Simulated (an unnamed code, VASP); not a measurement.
This is a calculation of VO2 for the unnamed code.

Contents of input.yaml:

```yaml
crystal:
  lattice:
    - [5.4364849039, 0.0, 0.0]
    - [0.0, 4.504956, 0.0]
    - [-2.0368015928, 0.0, 5.0376292691]
  atoms:
    - { symbol: V, position: [0.249167, 0.004216, 0.245184], spin: 2.0 }
    - { symbol: V, position: [0.750833, 0.504216, 0.254816], spin: 2.0 }
    - { symbol: V, position: [0.750833, 0.995784, 0.754816], spin: 2.0 }
    - { symbol: V, position: [0.249167, 0.495784, 0.745184], spin: 2.0 }
    - { symbol: O, position: [0.400806, 0.298629, 0.10095] }
    - { symbol: O, position: [0.599194, 0.798629, 0.39905] }
    - { symbol: O, position: [0.599194, 0.701371, 0.89905] }
    - { symbol: O, position: [0.400806, 0.201371, 0.60095] }
    - { symbol: O, position: [0.100155, 0.798315, 0.90094] }
    - { symbol: O, position: [0.899845, 0.298315, 0.59906] }
    - { symbol: O, position: [0.899845, 0.201685, 0.09906] }
    - { symbol: O, position: [0.100155, 0.701685, 0.40094] }
hamiltonian:
  xc: pbe
  pseudopotentials: { kind: paw }
magnetization:
  spin_polarized: true
kpoints:
  mp_grid: { grid: [5, 6, 5] }
scf:
  occupations: { method: gaussian, width: 0.011 }
output:
  forces: true
  stress: true
  eigenvalues: true
```

Potentials or basis: unnamed-code PAW.

Run with:

```bash
$ dft run input.yaml --threads 4 --pin off --max-ram 11264MiB --backend cpu --events-out ev --progress --plain --runs-dir out
```

Task: Set up the same calculation for VASP 6.6.1. Potentials there: VASP PAW PBE potentials, release 64 (V_sv, O).

Result: As run (the cutoff follows the program's own potentials):

INCAR

```
SYSTEM = VO2
  PREC = Accurate
  ENCUT = 520
  EDIFF = 1E-6
  ISMEAR = 0
  SIGMA = 0.011
  LREAL = .False.
  LASPH = .True.
  NELM = 120
  ALGO = Normal
  ISIF = 2
  LWAVE = .False.
  LCHARG = .True.
  ISPIN = 2
  MAGMOM = 2 2 2 2 0 0 0 0 0 0 0 0
  LORBIT = 11
  LMAXMIX = 4
  GGA = PE
  LELF = .True.
  LVHAR = .True.
  NBANDS = 66
```

The input KPOINTS:

```
regular mesh
0
Gamma
  5 6 5
  0 0 0
```

File POSCAR:

```
VO2
1.0
    5.4364849039      0.0000000000      0.0000000000
    0.0000000000      4.5049560000      0.0000000000
   -2.0368015928      0.0000000000      5.0376292691
V O
4 8
Direct
    0.2491670000      0.0042160000      0.2451840000
    0.7508330000      0.5042160000      0.2548160000
    0.7508330000      0.9957840000      0.7548160000
    0.2491670000      0.4957840000      0.7451840000
    0.4008060000      0.2986290000      0.1009500000
    0.5991940000      0.7986290000      0.3990500000
    0.5991940000      0.7013710000      0.8990500000
    0.4008060000      0.2013710000      0.6009500000
    0.1001550000      0.7983150000      0.9009400000
    0.8998450000      0.2983150000      0.5990600000
    0.8998450000      0.2016850000      0.0990600000
    0.1001550000      0.7016850000      0.4009400000
```

Potentials or basis: VASP PAW PBE potentials, release 64 (V_sv, O).

Launch:

```sh
$ cat potpaw_PBE.64/V_sv/POTCAR potpaw_PBE.64/O/POTCAR > POTCAR
$ mpirun -np 1 vasp_std > vasp.out
```

Both were run:

|  | VASP | unnamed code | unnamed code less VASP |
| --- | --- | --- | --- |
| gap on the k mesh at the Fermi level (eV) | none | none | - |
| pressure (GPa) | -7.6 | -8.4 | -0.81 |
| largest component of the traceless stress (GPa) | 8.78 | 8.88 | +0.096 |
| rms of the force components (eV/Å) | 0.136 | 0.135 | -0.0010 |
| net moment per atom (μB) | 0.33 | 0.33 | 0.000 |
| size of the moment on the site where the two differ most (μB) | 1.08 | 0.84 | -0.237 |

Site moments also hang on the region over which each program counts them. Atom by atom the forces differ by 0.010 eV/Å (rms over components). A gap of «none» marks a metal or a gap that the smearing closes.

Caveats: semilocal functionals often make such compounds metallic where correlation or magnetic order opens a gap, which also shifts bond lengths; the pressure holds a Pulay correction of +0.8 GPa for the finite cutoff (unnamed code). With open d or f shells a metallic result of PBE can be an artefact of self-interaction; +U or a hybrid may open a gap.

How long it took:

- unnamed code: 37 s of wall time on 4 threads of an Intel Xeon at 2.5 GHz (Skylake/Cascade Lake), started by `dft run input.yaml --threads 4 --pin off --max-ram 11264MiB --backend cpu --events-out ev --progress --plain --runs-dir out`.

Each run was timed once on a shared host, so it is rough. A time includes anything else that the run computed. The unnamed code was a development build.
